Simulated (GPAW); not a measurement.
Runs of GPAW 26.7.0 on H. All rows change the cell; the cell of one of them follows. The typed cell holds 1 atom: a = 2.626 Å, b = 2.625 Å, c = 0.999 Å, α = 91.70°, β = 89.40°, γ = 88.98°. 

```tsv
task	level	potentials or basis	cell	optimizer	fmax	max steps	k mesh for the DOS	dos width	gap on the mesh (eV)	pressure (GPa)
relaxation of cell and atoms	LDA	PAW data sets generated in the run's folder for this functional, pw	relaxed from: cell sheared at random, sigma 0.01, atoms nudged by 0.01 Å	LBFGS	0.02 eV/Å	60	-	-	none	0.1
electron localisation function	PBEint	PAW data sets generated in the run's folder for this functional, pw	cell sheared at random, sigma 0.01, atoms nudged by 0.01 Å	-	-	-	-	-	none	(a)
single point	PBE	GPAW PAW data sets (gpaw-data 1.2.1), pw	cell sheared at random, sigma 0.01, atoms nudged by 0.01 Å	-	-	-	-	-	none	-0.1
density of states	vdW-DF2	GPAW PAW data sets (gpaw-data 1.2.1), pw	cell sheared at random, sigma 0.01, atoms nudged by 0.01 Å	-	-	-	15 × 15 × 24	0.05 eV	none	-
```

Alike in all rows: no spin polarisation; k mesh 10 × 10 × 26; cutoff (eV) 600; smearing fermi-dirac 0.05 eV.

Estimate the missing entries.

(a) 0.2.

Caveats: the real-space grid changes only in steps as the cell moves (some runs); the PAW data sets were made with another functional, which shifts forces and pressure a little (some runs).

A gap of «none» marks a metal or a gap under the smearing width.

Time and hardware: 4 timed runs behind this needed 41 to 98 s of wall time each, on one thread of Arm Neoverse V1. Of these: PBE single point, 41 s; LDA cell relaxation, 98 s. This isn't a like-for-like benchmark. The hosts were shared, so the times are rough.
